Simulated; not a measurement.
Write a Python script for the Python package of the program (0.2.0) that makes a convergence test of the plane-wave cutoff of Cs3Sb, space group Fm-3m. Settings (first run): PBEsol, PAW, cutoff 250 eV, 4×4×4 k-points, fixed occupations. The script varies cutoff (eV): 250, 300, 350, 400, 450.

Contents of `POSCAR_cs3sb`:
```text
Cs3Sb
1.0
   0.00000000    4.62278032    4.62278032
   4.62278032    0.00000000    4.62278032
   4.62278032    4.62278032    0.00000000
Cs Sb
3 1
Direct
   0.75000000    0.75000000    0.75000000
   0.25000000    0.25000000    0.25000000
   0.50000000    0.50000000    0.50000000
   0.00000000    0.00000000    0.00000000
```

`ecut.py`
```python
# -*- coding: utf-8 -*-
import dft as az
from ase.io import read
from tabulate import tabulate


def main():
    atoms = read("POSCAR_cs3sb", format="vasp")
    xtal = az.Crystal.from_ase(atoms)

    setup = xtal.calculation()
    setup = setup.functional("PBEsol")
    setup = setup.kpoints(mesh=(4, 4, 4))
    setup = setup.occupations("fixed").forces()
    setup = setup.stress()

    rows = []
    for value in [250, 300, 350, 400, 450]:
        summary = setup.basis(value).run(threads=1, pin="off").report
        rows.append((value, summary["free_energy_ev"] / len(summary["lattice"]["sites"]), summary["n_iterations"], sum(summary["stress_gpa"][i][i] for i in range(3)) / 3, max(abs(f) for row in summary["forces_ev_ang"] for f in row), summary["n_pw"]))

    print(tabulate(rows, headers=["cutoff (eV)", "F/atom (eV)", "iterations", "P (GPa)", "max force (eV/A)", "plane waves"], floatfmt=".4f", tablefmt="grid"))

    for row in rows[:-1]:
        shift = 1000 * (row[1] - rows[-1][1])
        print(f"{row[0]}: {shift:+.2f} meV/atom" + ("  (within 2 meV)" if abs(shift) < 2 else ""))


if __name__ == "__main__":
    main()
```

```console
$ python ecut.py
DeckWarning: basis.ecutwfc = 250 eV is below the records' recommended 420 eV, and the density's cutoff is lower with it unless basis.ecutrho_ratio is high enough to keep the records' density cutoff: compare with a run at a higher cutoff
DeckWarning: basis.ecutwfc = 300 eV is below the records' recommended 420 eV, and the density's cutoff is lower with it unless basis.ecutrho_ratio is high enough to keep the records' density cutoff: compare with a run at a higher cutoff
DeckWarning: basis.ecutwfc = 350 eV is below the records' recommended 420 eV, and the density's cutoff is lower with it unless basis.ecutrho_ratio is high enough to keep the records' density cutoff: compare with a run at a higher cutoff
DeckWarning: basis.ecutwfc = 400 eV is below the records' recommended 420 eV, and the density's cutoff is lower with it unless basis.ecutrho_ratio is high enough to keep the records' density cutoff: compare with a run at a higher cutoff
+---------------+---------------+--------------+-----------+--------------------+---------------+
|   cutoff (eV) |   F/atom (eV) |   iterations |   P (GPa) |   max force (eV/A) |   plane waves |
+===============+===============+==============+===========+====================+===============+
|           250 |    -5791.4283 |            6 |   -0.7041 |             0.0000 |          1807 |
+---------------+---------------+--------------+-----------+--------------------+---------------+
|           300 |    -5791.7169 |            6 |   -0.7049 |             0.0000 |          2277 |
+---------------+---------------+--------------+-----------+--------------------+---------------+
|           350 |    -5791.7455 |            6 |   -0.7121 |             0.0000 |          2891 |
+---------------+---------------+--------------+-----------+--------------------+---------------+
|           400 |    -5791.7469 |            6 |   -0.7128 |             0.0000 |          3647 |
+---------------+---------------+--------------+-----------+--------------------+---------------+
|           450 |    -5791.7472 |            6 |   -0.7128 |             0.0000 |          4279 |
+---------------+---------------+--------------+-----------+--------------------+---------------+
250: +318.87 meV/atom
300: +30.35 meV/atom
350: +1.75 meV/atom  (within 2 meV)
400: +0.28 meV/atom  (within 2 meV)
```
(Warnings from the package without file and line.)

From 350 eV on it stays within 2 meV an atom of the value at 450 eV; the first row (250 eV) is off by 318.9 meV and the last but one by 0.28 meV. The energy falls steadily, as expected when plane waves are added. The pressure moves from -0.70 to -0.71 GPa (the program's stress holds a Pulay correction, so it settles early).

Caveats:
- Forces vanish by symmetry here and test nothing.
- Pressure is positive in compression.
- The structure comes from a database of computed cells and needn't be a stable or known phase.
- Shifts are counted from the last row, which is itself no proven limit.
- Cost: of the order of 7 core-seconds.

(A comment or docstring line of the script was reworded after the run, the code is as it ran; lines on the test bed's own set-up are left out of the output.)
